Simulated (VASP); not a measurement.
Set up this calculation in VASP 6.6.1, as the native input.

```yaml
Task: single point
Functional: r2SCAN
Potentials_or_basis: VASP PAW PBE potentials, release 64 (In_d, As)
Cutoff: 900 eV
k_mesh: 10 × 10 × 6
Occupations: gaussian, width 0.05 eV
Spin: no spin polarisation
Further_INCAR_settings: ADDGRID = False; ALGO = Normal; EDIFF = 1e-08; NBANDS = 26
```

The structure of InAs lies in POSCAR:

```
InAs
1.0
    4.3113997005      0.0000000000      0.0000000000
   -2.1556998503      3.7337816665      0.0000000000
    0.0000000000      0.0000000000      7.0887855800
In As
2 2
Direct
    0.3333333333      0.6666666667      0.0005881400
    0.6666666667      0.3333333333      0.5005881400
    0.3333333333      0.6666666667      0.3749118600
    0.6666666667      0.3333333333      0.8749118600
```

Measurements of this composition are mostly on another form, of space group No. 216.

One way to write it, as run:

INCAR

```
ADDGRID = F
ALGO = Normal
EDIFF = 1E-8
ENCUT = 900
ISIF = 2
ISMEAR = 0
LASPH = T
LCHARG = F
LMIXTAU = T
LREAL = F
LWAVE = F
METAGGA = R2SCAN
NBANDS = 26
NELM = 100
PREC = Accurate
SIGMA = 0.05
```

KPOINTS

```
k-points
0
Gamma
  10 10 6
```

Potentials or basis: VASP PAW PBE potentials, release 64 (In_d, As).

The run is started by

```bash
$ cat potpaw_PBE.64/In_d/POTCAR potpaw_PBE.64/As/POTCAR > POTCAR
$ mpirun -np 1 vasp_std > vasp.out
```

Results of the run:

```json
{
  "Pressure": "0.0 GPa",
  "Band gap on the k mesh": "0.13 eV, direct"
}
```

Caveat: the PAW data sets were made with another functional, which shifts forces and pressure a little; spin-orbit coupling is left out, which moves the levels of the heavy elements.

It took 19 min on 1 thread of Intel(R) Xeon(R) 6975P-C (Granite Rapids), on a shared host, peak memory 0.59 GiB.
